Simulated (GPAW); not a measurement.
The system is YCu.

```
CELL_PARAMETERS angstrom
3.45812 0.00000 0.00000
0.00000 3.45812 0.00000
0.00000 0.00000 3.45812
ATOMIC_POSITIONS crystal
Y 0.00000 0.00000 0.00000
Cu 0.50000 0.50000 0.50000
```

The cell comes from a database or a generator and needn't be the stable form of this composition.

* Program: GPAW 26.7.0
* Task: relaxation of cell and atoms
* Functional: PBEsol
* Potentials or basis: PAW data sets generated in the run's folder for this functional
* Cutoff: 600 eV
* Basis: pw
* k mesh: 6 × 6 × 6
* Occupations: fermi-dirac, width 0.05 eV
* Spin: no spin polarisation

At the start: pressure -1.9 GPa; volume 20.68 Å³/atom.

Task: Where does the relaxation end?

Result: Over 3 steps the energy falls by 2.8 meV/atom and the volume is 20.15 Å³/atom (-2.5 %); space group Pm-3m (No. 221, to 0.05 Å).

Step by step:
| step | energy change (eV) | largest force (eV/Å) | pressure (GPa) | volume (Å³) |
| --- | --- | --- | --- | --- |
| 1 | 0.0000 | 0.0000 | -1.87 | 41.35 |
| 2 | -0.0021 | 0.0000 | -1.50 | 41.14 |
| 3 | -0.0056 | 0.0000 | 0.05 | 40.31 |

Final structure:
```yaml
crystal:
  lattice:
    - [3.42865, 0.00000, 0.00000]
    - [0.00000, 3.42865, 0.00000]
    - [0.00000, 0.00000, 3.42865]
  atoms:
    - { symbol: Y, position: [0.00000, 0.00000, 0.00000] }
    - { symbol: Cu, position: [0.50000, 0.50000, 0.50000] }
```

Caveat: with these Cu and Au data sets, volumes or pressures lay over 1.5 % or 2 GPa off other programs in two to four cells of ten; the real-space grid changes only in steps as the cell moves.

The PBEsol cell relaxation behind this (2 atoms in its input) took 38 s of wall time on one thread of Arm Neoverse V1. The host was shared with other jobs, which can slow a run.
